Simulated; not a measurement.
# La: equation of state with LDA

La:

```xyz
1
Lattice="-2.1238 2.1238 2.1238 2.1238 -2.1238 2.1238 2.1238 2.1238 -2.1238" Properties=species:S:1:pos:R:3 pbc="T T T"
La    0.0000    0.0000    0.0000
```

This isn't the form of La at room conditions, which is double hcp.

- Program: an electronic-structure code
- Task: equation of state
- Functional: LDA
- Potentials or basis: built-in PAW
- Cutoff: 420 eV
- Density cutoff: 1680 eV
- k mesh: 9 × 9 × 9
- Occupations: fermi-dirac, width 0.05 eV
- Spin: no spin polarisation

```json
{"Equilibrium volume": "32.81 Å³/atom (rough: see the caveat)", "Bulk modulus": "31 GPa (rough)"}
```

Energy against volume, from the lowest point:
```tsv
volume (Å³/atom)	energy (meV/atom)
36.020	0.00
36.787	13.28
37.553	28.72
38.320	46.14
39.086	65.35
39.852	86.20
40.619	108.54
```

All runs of the series together: 5.3 s on 2 threads of Arm Neoverse V1, on a shared host.

Caveat: the minimum lies near or beyond the end of the volumes run. Spin-orbit coupling is left out, which matters for the levels of La.
